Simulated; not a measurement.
## How settings move the results for LaTe

```
CELL_PARAMETERS angstrom
0.00000 3.21100 3.21100
3.21100 0.00000 3.21100
3.21100 3.21100 0.00000
ATOMIC_POSITIONS crystal
La 0.00000 0.00000 0.00000
Te 0.50000 0.50000 0.50000
```

Atoms are numbered in the order listed.

The cell is COD entry 1537884, as deposited and not checked against the literature; nothing was relaxed.

No spin–orbit coupling, which matters for the heavy atoms here.

Theory: DFT, PBE, PAW with the program's default frozen-core files, scalar-relativistic.

Sampling and basis: a Γ-centred 11×11×11 k mesh, Fermi–Dirac smearing of 0.03 eV, cutoff 420 eV, no spin polarisation. One setting is then changed at a time.

P includes the program's estimate of the Pulay (finite-basis) term, listed apart; without it the pressure would be far more sensitive to the cutoff.

| PAW cutoff (eV) | free energy less the base's (meV/atom) | P (GPa) | Pulay term in P (GPa) |
| --- | --- | --- | --- |
| 420 (base) | 0.0 | 1.79 | 0.01 |
| 150 | 27550 | 3.00 | 470.15 |
| 200 | 4284 | 3.40 | ? |
| 250 | 547 | 1.52 | ? |
| 500 | -0.6 | 1.79 | 0.00 |
| 600 | -0.7 | 1.79 | 0.00 |

Fill in "Pulay term in P (GPa)" for the row "250".

19.08.

Give the missing entry: row "200", column "Pulay term in P (GPa)".

108.70.

Run times: 6 timed runs behind this (inputs of 2 atoms) took 3.1 to 17 s of wall time each (median 4.2 s), on one thread (processor not recorded). The program was a development build.
